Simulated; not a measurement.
Does this entry for NaPH₄O₅ lie near equilibrium?

The cell is a computed structure from the Materials Project (it need not be an observed phase), atoms as given.

Space group Pna2_1 (No. 33); a = 7.6463, b = 7.8771, c = 7.5565 Å.

| site | Wyckoff | site symmetry | x | y | z |
| --- | --- | --- | --- | --- | --- |
| Na | 4a | 1 | 0.5041 | 0.4855 | 0.9835 |
| H5 | 4a | 1 | 0.1898 | 0.7283 | 0.2115 |
| H7 | 4a | 1 | 0.7844 | 0.3392 | 0.3412 |
| H9 | 4a | 1 | 0.2766 | 0.9051 | 0.2280 |
| H12 | 4a | 1 | 0.9482 | 0.6034 | 0.4638 |
| P | 4a | 1 | 0.3800 | 0.8787 | 0.7455 |
| O25 | 4a | 1 | 0.7730 | 0.0004 | 0.2354 |
| O26 | 4a | 1 | 0.5707 | 0.1971 | 0.0555 |
| O27 | 4a | 1 | 0.1618 | 0.8509 | 0.2124 |
| O28 | 4a | 1 | 0.8377 | 0.7873 | 0.8564 |
| O30 | 4a | 1 | 0.0480 | 0.5465 | 0.8270 |

One atom of each set is listed.

The numbers come from a DFT calculation (PBE, plane waves and PAW, scalar-relativistic, 420 eV cutoff, Γ-centred 3×3×3 k-points, Fermi–Dirac smearing 0.02 eV).

Q: Do the atoms and the cell lie near the calculated equilibrium?

A: Nearly. The largest force is 0.14 eV/Å, on atom 28 (O: 1 H at 1.03 Å, 1 P at 1.59 Å, angle 117°; also 1 Na at 2.40 Å), and the pressure is 0.3 GPa.

The run behind this (44 atoms in its input) needed 1.7 min of wall time on one thread of Arm Neoverse V1. Command: `dft run input.yaml --threads 1 --pin off --max-ram 2560MiB --backend cpu --events-out ev --progress --plain --runs-dir out`. The host was shared, and the program was a development build.
